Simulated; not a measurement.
**How much do the gradients of TeO₂ depend on the method?**

Cell: a COD entry whose atoms were relaxed with PBE, the cell held.

Space group P4_12_12 (No. 92); a = 4.7960, c = 7.6260 Å.

| site | Wyckoff | site symmetry | x | y | z |
| --- | --- | --- | --- | --- | --- |
| Te | 4a | ..2 | 0.0197 | 0.0197 | 0.0000 |
| O | 8b | 1 | 0.1363 | 0.2538 | 0.1905 |

One atom of each set is listed.

First run. Computed with an electronic-structure code: DFT, PBE, plane waves and PAW, scalar-relativistic, 420 eV cutoff, Γ-centred 5×5×3 k-points, Fermi–Dirac smearing 0.02 eV.

```json
{"site": "Te", "V_zz (10²¹ V/m²)": "-42.6", "η": "0.31"}
{"site": "O", "V_zz (10²¹ V/m²)": "12.24", "η": "0.50"}
```

Second run. The same atoms and settings, except that the functional is r2SCAN and the cutoff is 500 eV.

(1) Given the first result, estimate the second.

Results:

(1) 

```json
{"site": "Te", "V_zz": "-46.2", "η": "0.32", "change of V_zz": "-3.59"}
{"site": "O", "V_zz": "12.72", "η": "0.49", "change of V_zz": "+0.48"}
```

The largest change of V_zz is on Te, from -42.6 to -46.2. In per cent, |V_zz| changes by +8 on Te, +4 on O (all sites that start above 0.5).

Without spin–orbit coupling the gradients at and beside Te can be off by some per cent, at some sites by more.
For the second run: The largest force is 0.7 eV/Å, so the atoms aren't at the calculated equilibrium and relaxing them would move these values.

Run times: of two timed runs behind this (inputs of 12 atoms), the shorter took 31 s of wall time and the longer 41 s, on one thread of Arm Neoverse V2. Launch command: `dft run input.yaml --threads 1 --pin off --max-ram 2560MiB --backend cpu --events-out ev --progress --plain --runs-dir out`. The hosts were shared with other jobs. The program was a development build.
